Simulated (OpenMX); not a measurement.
The system is Cu3Pd.

```
Pd Cu
1.0
     3.69000    0.00000    0.00000
     0.00000    3.69000    0.00000
     0.00000    0.00000    3.69000
Pd Cu
1 3
Direct
  0.00000 0.00000 0.00000
  0.50000 0.50000 0.00000
  0.50000 0.00000 0.50000
  0.00000 0.50000 0.50000
```

- Program: OpenMX 3.8.5
- Task: single point
- Functional: PBE
- Potentials or basis: OpenMX 2013 PBE set, Pd7.0-s3p2d2, Cu6.0H-s3p2d2, grid cutoff 500 Ry
- k mesh: 7 × 7 × 7
- Occupations: fermi-dirac, width 0.05 eV
- Spin: no spin polarisation

On this cell: pressure 6.2 GPa; largest force zero by symmetry; band gap on the k mesh none (metal or under the smearing width).

The same run follows on a disturbed copy (atoms moved at random, drawn with an rms of 0.05 Å):

```
CELL_PARAMETERS angstrom
3.69000 0.00000 0.00000
0.00000 3.69000 0.00000
0.00000 0.00000 3.69000
ATOMIC_POSITIONS crystal
Pd 0.99602 0.00805 0.00156
Cu 0.50065 0.50391 0.00011
Cu 0.48824 0.99685 0.49479
Cu 0.99401 0.48020 0.49675
```

Q: What does the disturbed cell give?

A: The energy (extrapolated to zero smearing) moves by +12.4 meV/atom; pressure 6.9 GPa; largest force 0.879 eV/Å; band gap on the k mesh none (metal or under the smearing width).

Forces in eV/Å, atoms in the order of the input:
```
Pd  -0.067 -0.742 -0.262
Cu  -0.192  0.002 -0.108
Cu   0.270 -0.132  0.179
Cu  -0.006  0.868  0.143
```

The forces don't sum to zero, so they hold noise of the program's grid.

Caveats: the basis of atomic orbitals isn't converged, which shifts pressures, moduli and gaps.

Cost: of two timed runs behind this (PBE single point; inputs of 4 atoms), the shorter took 3.4 min of wall time and the longer 3.9 min, on one thread of Arm Neoverse V2. Launch command: `openmx Cu3Pd.dat -nt 1 > Cu3Pd.std`. The hosts were shared, so the times are rough.
